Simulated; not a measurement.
TiAl₂O₅ (Cmcm) from a database of computed structures, relaxed with r2SCAN. Space group Cmcm (No. 63), orthorhombic; a = 3.592 Å, b = 9.346 Å, c = 9.670 Å in the conventional setting, 10.15 Å³ an atom. Ti is surrounded by 6 O at 1.83–2.14 Å; Al is surrounded by 6 O at 1.83–2.08 Å; O is surrounded by 3 Al at 1.85–2.00 Å and 1 Ti at 2.14 Å; O is surrounded by 2 Al at 1.83–1.90 Å and 1 Ti at 1.83 Å; O is surrounded by 2 Ti at 1.95 Å and 2 Al at 2.08 Å.

```cif
data_structure
_symmetry_space_group_name_H-M 'Cmcm'
_symmetry_Int_Tables_number 63
_cell_length_a 3.5919
_cell_length_b 9.3465
_cell_length_c 9.6704
_cell_angle_alpha 90.000
_cell_angle_beta 90.000
_cell_angle_gamma 90.000
_cell_volume 324.65
loop_
_atom_site_label
_atom_site_type_symbol
_atom_site_symmetry_multiplicity
_atom_site_Wyckoff_symbol
_atom_site_fract_x
_atom_site_fract_y
_atom_site_fract_z
_atom_site_occupancy
Ti1 Ti 4 c 0.50000 0.18406 0.25000 1
Al1 Al 8 f 0.50000 0.14051 0.94426 1
O1 O 8 f 0.50000 0.31251 0.06650 1
O2 O 8 f 0.50000 0.04450 0.11701 1
O3 O 4 c 0.00000 0.26408 0.25000 1
```

4 runs of a PAW code on this cell differ in the functional (and in the settings that go with it). Levels are in eV from each run's valence top; v1 is the last filled band, c1 the first empty one.

Run A, mean stress -1.5 GPa (compression positive):
```tsv
point	v5	v3	v1	c1	c2	c3
Γ	-1.04	-0.49	0.00	5.78	5.80	5.91
Y	-1.28	-1.02	-0.44	5.52	5.74	6.06
C₀	-0.87	-0.75	-0.44	5.84	5.96	6.00
Z	-1.06	-0.80	-0.37	5.79	5.79	6.04
```

Run B, mean stress -1.5 GPa (compression positive):
```tsv
point	v5	v3	v1	c1	c2	c3
Γ	-1.03	-0.49	0.00	5.01	5.03	5.14
Y	-1.27	-1.01	-0.43	4.75	4.96	5.28
C₀	-0.86	-0.75	-0.44	5.07	5.19	5.23
Z	-1.05	-0.79	-0.36	5.02	5.02	5.27
```

Run C, mean stress +5.8 GPa (compression positive):
```tsv
point	v5	v3	v1	c1	c2	c3
Γ	-1.00	-0.45	0.00	3.34	3.34	3.40
Y	-1.15	-0.99	-0.39	3.07	3.29	3.54
C₀	-0.80	-0.71	-0.41	3.40	3.55	3.55
Z	-1.00	-0.74	-0.32	3.34	3.34	3.51
```

Run D, mean stress 0.0 GPa (compression positive):
```tsv
point	v5	v3	v1	c1	c2	c3
Γ	-1.00	-0.46	0.00	3.72	3.72	3.83
Y	-1.17	-0.98	-0.41	3.47	3.68	3.96
C₀	-0.81	-0.71	-0.42	3.79	3.93	3.95
Z	-1.01	-0.75	-0.33	3.72	3.72	3.94
```

Question: Match the runs to PBE, r2SCAN, HSE06, PBE0.

Answer: A is PBE0, B is HSE06, C is PBE, D is r2SCAN. In order of the gap: PBE 3.07, r2SCAN 3.47, HSE06 4.75, PBE0 5.52 eV. The stress vanishes for r2SCAN, which relaxed the cell.

(Simulation; spin polarisation is off.)

The program warns that its thresholds are loose for a hybrid's stress.

The meshes of the hybrids are coarse, so their gaps aren't converged to the digits shown.

Wall times with 16 atoms in the input: PBE band structure, 21 s; r2SCAN single point, 21 s; PBE relaxation, 29 s; r2SCAN relaxation, 31 s; HSE06 single point, 75 s; PBE0 single point, 89 s. They ran on one NVIDIA H100 GPU, with 2 threads of AMD EPYC 7R13 (Zen 3). This isn't a like-for-like benchmark. The hosts were shared with other jobs. The program was a development build.
